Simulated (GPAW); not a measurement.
The system is GeSe.

```xyz
8
Lattice="10.7900 0.0000 0.0000 0.0000 3.8200 0.0000 0.0000 0.0000 4.3800" Properties=species:S:1:pos:R:3 pbc="T T T"
Se    1.5969    0.9550    2.2031
Se    6.9919    0.9550    4.3669
Se    3.7981    2.8650    0.0131
Se    9.1931    2.8650    2.1769
Ge    9.4844    0.9550    0.4643
Ge    4.0894    0.9550    1.7257
Ge    6.7006    2.8650    2.6543
Ge    1.3056    2.8650    3.9157
```

| Item | Value |
| --- | --- |
| Program | GPAW 26.7.0 |
| Task | relaxation of cell and atoms |
| Functional | WC |
| Potentials or basis | PAW data sets generated in the run's folder for this functional |
| Cutoff | 600 eV |
| Basis | pw |
| k mesh | 2 × 4 × 4 |
| Occupations | fermi-dirac, width 0.05 eV |
| Spin | no spin polarisation |

At the start: pressure 0.0 GPa; volume 22.57 Å³/atom.

Where does the relaxation end?

Over 26 steps the energy falls by 8.4 meV/atom and the volume is 22.06 Å³/atom (-2.3 %); space group Pnma (No. 62, to 0.05 Å).

Step by step:
| step | energy change (eV) | largest force (eV/Å) | pressure (GPa) | volume (Å³) |
| --- | --- | --- | --- | --- |
| 1 | 0.0000 | 0.2199 | 0.03 | 180.53 |
| 2 | -0.0041 | 0.1883 | -0.05 | 180.54 |
| 3 | -0.0173 | 0.0279 | -0.49 | 180.49 |
| 4 | -0.0182 | 0.0406 | -0.53 | 180.41 |
| 5 | -0.0221 | 0.0820 | -0.57 | 179.94 |
| 6 | -0.0281 | 0.1353 | -0.50 | 179.01 |
| 7 | -0.0384 | 0.1789 | -0.21 | 177.14 |
| 8 | -0.0478 | 0.1555 | 0.23 | 175.24 |
| 9 | -0.0530 | 0.0765 | 0.57 | 174.38 |
| 10 | -0.0543 | 0.0373 | 0.60 | 174.51 |
| 11 | -0.0553 | 0.0306 | 0.54 | 174.75 |
| 12 | -0.0569 | 0.0268 | 0.37 | 175.15 |
| 13 | -0.0586 | 0.0455 | 0.17 | 175.39 |
| 14 | -0.0600 | 0.0543 | 0.03 | 175.41 |
| 15 | -0.0608 | 0.0635 | -0.03 | 175.37 |
| 16 | -0.0621 | 0.0662 | -0.07 | 175.37 |
| 17 | -0.0636 | 0.0582 | -0.08 | 175.54 |
| 18 | -0.0648 | 0.0418 | -0.05 | 175.88 |
| 19 | -0.0653 | 0.0283 | -0.01 | 176.15 |
| 20 | -0.0654 | 0.0215 | -0.01 | 176.26 |
| 21 | -0.0655 | 0.0221 | -0.01 | 176.32 |
| 22 | -0.0658 | 0.0284 | -0.01 | 176.41 |
| 23 | -0.0665 | 0.0344 | 0.00 | 176.51 |
| 24 | -0.0670 | 0.0314 | 0.01 | 176.57 |
| 25 | -0.0674 | 0.0170 | 0.02 | 176.52 |
| 26 | -0.0674 | 0.0058 | 0.03 | 176.46 |

Final structure:
```
Se Ge
1.0
    10.87695    0.00003    0.00001
     0.00001    3.90807   -0.00001
     0.00000   -0.00001    4.15112
Se Ge
4 4
Direct
  0.14209 0.25000 0.48898
  0.64211 0.25000 0.01103
  0.35789 0.75000 0.98897
  0.85791 0.75000 0.51102
  0.87501 0.25000 0.09989
  0.37503 0.24999 0.40011
  0.62497 0.75001 0.59989
  0.12499 0.75000 0.90011
```

Caveat: the k mesh is coarse; the real-space grid changes only in steps as the cell moves.

Cost: the WC cell relaxation behind this (8 atoms in its input) needed 16 min of wall time on one thread of AMD EPYC 9R45 (Zen 5). The host was shared, so the time is rough.
